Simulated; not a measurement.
LiHg: Boltzmann equation against the high-temperature formula (computed with an electronic-structure code)

Space group Pm-3m (No. 221), 2 atoms in the cell of the first input below: a = 3.251 Å, b = 3.251 Å, c = 3.251 Å, α = 90.00°, β = 90.00°, γ = 90.00°.

The structure is a measured one, not always of the ambient phase, relaxed without spin–orbit coupling to zero pressure (pressure 0.0 GPa with this functional, without spin–orbit coupling). Functional: PBEsol.

Input:

```yaml
crystal:
  lattice:
    - [3.2512117653, 0.0, 0.0]
    - [0.0, 3.2512117653, 0.0]
    - [0.0, 0.0, 3.2512117653]
  atoms:
    - { symbol: Li, position: [0.0, 0.0, 0.0] }
    - { symbol: Hg, position: [0.5, 0.5, 0.5] }
basis:
  ecutwfc: 420
  ecutrho_ratio: 4
kpoints:
  mp_grid: { grid: [10, 10, 10] }
hamiltonian:
  xc: pbesol
scf:
  occupations: { method: methfessel_paxton, width: 0.2 }
output: {}
phonons:
  supercell: [2, 2, 2]
  qpath:
    path:
      - [[0.0, 0.0, 0.0], [0.0, 0.5, 0.0], [0.5, 0.5, 0.0], [0.0, 0.0, 0.0], [0.5, 0.5, 0.5], [0.0, 0.5, 0.0]]
      - [[0.5, 0.5, 0.5], [0.5, 0.5, 0.0]]
    npoints: 6
  electrical_resistivity: { mesh: [20, 20, 20], temperatures: [50, 100, 200, 300, 500] }
  superconductivity: { mesh: [20, 20, 20], eliashberg_equations: false }
```

```bash
dft run input.yaml --threads 8 --pin off --max-ram 15360MiB --backend cpu --events-out ev --progress --plain --runs-dir out
```

Time: 30 s on 8 threads of Intel(R) Xeon(R) Processor @ 2.70GHz, on a shared host, peak memory 2 GiB.

λ_tr,xx from the finest mesh down: 0.525, 0.536, 0.630. The next coarser mesh moves the resistivity at 300 K by 7 % along the axis that moves most.

The run gives λ_tr,xx = 0.525 and a Drude plasma energy ħω_p,xx = 8.30 eV.

Estimate the resistivity along x at 300 K from the high-temperature formula.

ħ/τ = 2π λ_tr k_B T = 0.0853 eV and ρ = 1/(ε0 ω_p² τ) = 9.21 μΩ cm. The Boltzmann solution gives 8.82 μΩ cm, so the estimate is 4 % high, which is less than the mesh moves the solution along x.

```csv
T (K),ρ_xx (μΩ cm),ρ_zz (μΩ cm),"formula, xx","R_H, field along x, y or z (10⁻¹¹ m³/C)"
50,1.03,1.03,1.53,-10.4
100,2.50,2.50,3.07,-10.2
200,5.66,5.66,6.14,-9.91
300,8.82,8.82,9.21,-9.81
500,15.02,15.02,15.34,-9.78
```

At 300 K the next coarser mesh moves R_H by under 1 %.

At 50 K the solution is 0.67 times the linear formula, and at 500 K 0.98 times. The formula is meant for temperatures above the phonon energies and for bands that vary little within k_B T.

Caveats: melting below the highest temperature wasn't checked; no spin-orbit coupling, which matters for these elements; not converged in the fine mesh; small supercell, couplings not converged in it.
